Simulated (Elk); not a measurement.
CaSe under changes of volume

One of the cells (25.829 Å³/atom); the others are scaled copies at fixed shape and fractional positions:

```
Se Ca
1.0
     0.00000    2.95600    2.95600
     2.95600    0.00000    2.95600
     2.95600    2.95600    0.00000
Se Ca
1 1
Direct
  0.50000 0.50000 0.50000
  0.00000 0.00000 0.00000
```

* Program: Elk 11.2.3 (patched build)
* Functional: LDA
* Potentials or basis: APW+lo converged
* rgkmax: 10
* k mesh: 8 × 8 × 8
* Occupations: fermi-dirac, width 0.05 eV
* Spin: no spin polarisation

```csv
volume (Å³/atom),energy over the lowest point (meV/atom),gap on the mesh (eV)
24.280,0.00,1.71
24.796,?,?
25.313,7.33,1.83
25.829,15.91,1.87
26.346,27.34,1.92
26.863,41.29,1.96
27.379,57.53,2.00
```

**Question.** What does the run at 24.796 Å³/atom give?

**Answer.** Energy over the lowest point 1.89 meV/atom; gap on the mesh 1.77 eV.

Worked out: A Birch-Murnaghan fit of order 3 (a polynomial in V^(-2/3)) to the other rows has its minimum at 24.28 Å³/atom, just outside them, with B0 = V·E''(V) = 57 GPa and B' = 4.1. It gives 1.91 meV/atom at 24.796 Å³/atom, against the run's 1.89. A parabola through the other rows of the gap, of slope 2.72 eV per unit of ln V there, gives 1.77 eV, against the run's 1.77.

Energies are extrapolated to zero smearing.

A mesh can miss the band edges. Spin-orbit coupling on Se is left out.

Cost: 7 timed runs behind this (LDA equation of state; inputs of 2 atoms) took 41 to 47 s of wall time each (median 43 s), on 2 threads of Arm Neoverse V1. Launch command: `OMP_NUM_THREADS=2 elk`. The hosts were shared, so the times are rough.
